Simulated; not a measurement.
HgS:

```xyz
2
Lattice="0.0000 2.9259 2.9259 2.9259 0.0000 2.9259 2.9259 2.9259 0.0000" Properties=species:S:1:pos:R:3 pbc="T T T"
Hg    0.0000    0.0000    0.0000
S     4.3888    4.3888    4.3888
```

Measurements of this composition are mostly on another form, of space group No. 152.

```yaml
Program: an electronic-structure code
Task: relaxation of cell and atoms
Functional: rPW86-PBE
Potentials_or_basis: built-in PAW
Cutoff: "420 eV (not typed: the program's choice for these potentials)"
k_mesh: 8 × 8 × 8
Occupations: fermi-dirac, width 0.05 eV
Spin: no spin polarisation
```

At the start: volume 25.05 Å³/atom.

Task: Where does the relaxation end?

Result: It ends after 4 steps and the volume is 28.37 Å³/atom (+13.3 %); space group F-43m (No. 216, to 0.05 Å).

Step by step:
```tsv
step	energy change (eV)	largest force (eV/Å)	volume (Å³)
1	0.0000	0.0000	50.09
2	-0.1362	0.0000	56.61
3	-0.1362	0.0000	56.74
4	-0.1387	0.0000	56.74
```

Final structure:
```yaml
crystal:
  lattice:
    - [0.00000, 3.04992, 3.04992]
    - [3.04992, 0.00000, 3.04992]
    - [3.04992, 3.04992, 0.00000]
  atoms:
    - { symbol: Hg, position: [0.00000, 0.00000, 0.00000] }
    - { symbol: S, position: [0.75000, 0.75000, 0.75000] }
```

Caveat: the plane-wave basis is chosen anew once the cell has moved, so the energies of steps on either side of that aren't comparable; the volume moved by +13 % from the deposited cell, more than functionals usually miss; the PAW data sets come from PBE, with cores solved anew for the run's functional, which leaves a small shift of forces and pressure.

The rPW86-PBE cell relaxation behind this (2 atoms in its input) needed 4.5 s of wall time on 2 threads of Arm Neoverse V1, with a peak memory of 0.33 GiB. Command: `dft run input.yaml --threads 2 --pin off --max-ram 5120MiB --backend cpu --events-out ev --progress --plain --runs-dir out`. The host was shared, so the time is rough. The program was a development build.
